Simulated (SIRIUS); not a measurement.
Crystal: Th.

```xyz
1
Lattice="-2.0550 2.0550 2.0550 2.0550 -2.0550 2.0550 2.0550 2.0550 -2.0550" Properties=species:S:1:pos:R:3 pbc="T T T"
Th    0.0000    0.0000    0.0000
```

This isn't the form of Th at room conditions, which is fcc.

Base run:

```yaml
Program: SIRIUS 7.10.0
Functional: PBEsol
Potentials_or_basis: in-house norm-conserving actinide files, PBE (scalar relativistic)
Cutoff: 960 eV
Density_cutoff: 3840 eV
k_mesh: 9 × 9 × 9
Occupations: fermi-dirac, width 0.05 eV
Spin: no spin polarisation
Hubbard_terms: Th f U = 8 eV
```

Its results: band gap on the k mesh none (metal or under the smearing width); pressure 1.2 GPa.

Problem. The run is repeated on the same cell with these changes: hubbard terms from Th f U = 8 eV to Th f U = 6 eV. What comes out?

Solution. Band gap on the k mesh none (metal or under the smearing width); pressure -0.1 GPa.

Caveats: the potentials were made for another functional, which shifts forces and pressure; spin-orbit coupling is left out, which moves the levels of the heavy elements; U without spin polarisation on a metal has little footing; the U is typed as a test and isn't derived for this compound.

Run times: of two timed runs behind this (PBEsol+U single point), the shorter took 56 s of wall time and the longer 59 s, on one thread of Arm Neoverse V1. The hosts were shared with other jobs, which can slow a run.
